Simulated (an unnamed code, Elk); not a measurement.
## Density of states of BaO

```
Ba O
1.0
     0.00000    2.75000    2.75000
     2.75000    0.00000    2.75000
     2.75000    2.75000    0.00000
Ba O
1 1
Cartesian
  0.0000 0.0000 0.0000
  2.7500 2.7500 2.7500
```

The conventional cell has a = 5.500 Å, b = 5.500 Å, c = 5.500 Å, α = 90.00°, β = 90.00°, γ = 90.00°. Around Ba (atom 1) lie 6 O at 2.75 Å. O (atom 2) has 6 Ba at 2.75 Å as nearest neighbours.

The cell is COD entry 5910030, as deposited and not checked against the literature; nothing was relaxed. It differs from other determinations.

No spin–orbit coupling, which matters for the heavy atoms here.

Computed with DFT, PBE, all-electron APW+lo, Dirac cores, scalar-relativistic bands in Elk 11.2.3 with local patches.

The runs use a Γ-centred 8×8×8 k mesh, Fermi–Dirac smearing of 0.0272 eV, R·Kmax = 8 on the mean sphere radius, lmax = 10, no spin polarisation; local orbitals for empty d or f shells were added to the species files; the unnamed code's LAPW agrees with Elk's plain run of this crystal within 0.15 eV in the gap (where the two part, Elk's levels and gaps are left out).

Task: Which of the resolved shells contributes most in the top eV of the valence band?

Result: O p, with 66 % of all states there; Ba p follows with 6 %.

Task: Tabulate the density of states.

Result: States per eV and cell, averaged over 0.4 eV, from -2.1 to 5.8 eV, with energies (bin centres) from the valence-band top; empty bins are left out. The partial columns, the largest 3 alone, are parts inside the muffin-tin spheres by angular momentum, or the part between the spheres (interstitial), summed over atoms of an element.
| E (eV) | total | O p | interstitial | Ba d |
| --- | --- | --- | --- | --- |
| -2.0 | 0.30 | 0.16 | 0.11 | 0.02 |
| -1.6 | 2.49 | 1.47 | 0.78 | 0.14 |
| -1.3 | 4.14 | 2.58 | 1.16 | 0.24 |
| -0.9 | 4.14 | 2.70 | 1.02 | 0.17 |
| -0.5 | 3.66 | 2.45 | 0.83 | 0.10 |
| -0.1 | 0.82 | 0.55 | 0.17 | 0.01 |
| 2.2 | 0.08 | 0.00 | 0.05 | 0.03 |
| 2.6 | 0.26 | 0.01 | 0.15 | 0.10 |
| 3.0 | 0.41 | 0.02 | 0.23 | 0.15 |
| 3.4 | 0.58 | 0.03 | 0.32 | 0.21 |
| 3.8 | 0.93 | 0.06 | 0.50 | 0.33 |
| 4.1 | 1.41 | 0.12 | 0.73 | 0.47 |
| 4.5 | 1.19 | 0.15 | 0.59 | 0.38 |
| 4.9 | 0.66 | 0.09 | 0.32 | 0.19 |
| 5.3 | 0.84 | 0.06 | 0.42 | 0.27 |
| 5.7 | 1.82 | 0.15 | 0.88 | 0.58 |

Wall-clock with 2 atoms in the input: unnamed code, 20 s on one thread of Intel Xeon Platinum 8488C (Sapphire Rapids). Time covers all that its run computed. The hosts were shared with other jobs. The unnamed code was a development build.
